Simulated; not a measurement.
How much do the gradients of CrH12Cl3O6 depend on the method?

Cell: an entry of the Crystallography Open Database (COD) whose atoms were relaxed with PBE, the cell held.

Space group R-3c:H (No. 167); a = 12.0270, c = 11.7010 Å, γ = 120.00°.

| site | Wyckoff | site symmetry | x | y | z |
| --- | --- | --- | --- | --- | --- |
| Cr | 6b | -3. | 0.0000 | 0.0000 | 0.0000 |
| H3 | 36f | 1 | 0.8716 | 0.5382 | 0.4257 |
| H15 | 36f | 1 | 0.7398 | 0.5231 | 0.4813 |
| Cl | 18e | .2 | 0.9399 | 0.3333 | 0.5833 |
| O | 36f | 1 | 0.7765 | 0.4806 | 0.4332 |

One atom of each set is listed; the run and its k-mesh use a cell of 44 atoms with edges of 7.96, 7.96, 7.96 Å.

First run. All values are calculated (DFT, PBE, plane waves and PAW, scalar-relativistic, collinear spin, 420 eV cutoff, Γ-centred 3×3×3 k-points, Fermi–Dirac smearing 0.02 eV), not measured. Start moments as typed (μB): 3 on each Cr, none on the rest.

```csv
site,V_zz (10²¹ V/m²),η,m (μB)
Cr,-0.74,0.00,2.38
H3,2.96,0.16,0.00
H15,2.98,0.16,0.00
Cl,-5.20,0.61,0.00
O,-14.74,0.43,0.00
```

Second run. The same atoms and settings, except that the gradients are read without the response of the frozen cores to their surroundings (frozen_core: stored), which the first run includes.

Question: What does the second run give?

Answer: 

```csv
site,V_zz,η,change of V_zz,m (μB)
Cr,-0.68,0.00,+0.06,2.38
H3,2.96,0.16,0.00,0.00
H15,2.98,0.16,0.00,0.00
Cl,-5.11,0.61,+0.09,0.00
O,-15.14,0.43,-0.40,0.00
```

The largest change of V_zz is on O, from -14.74 to -15.14. In per cent, |V_zz| changes by -8 on Cr, 0 on H, -2 on Cl, +3 on O (all sites that start above 0.5).

The lattice is static: at room temperature water may turn and average the couplings of its hydrogen. All moments are parallel here, as the start or the cell imposes; many such compounds order antiparallel, where fields and spin densities carried over to other atoms largely cancel. The magnetic order is the one that the run reached from its start moments, not necessarily the measured one.

Of two timed runs behind this (inputs of 44 atoms), the shorter took 43 s of wall time and the longer 2.5 min, on 4 threads of Arm Neoverse V1. Launch command: `dft run input.yaml --threads 4 --pin off --max-ram 8192MiB --backend cpu --events-out ev --progress --plain --runs-dir out`. The hosts were shared, so the times are rough. The program was a development build.
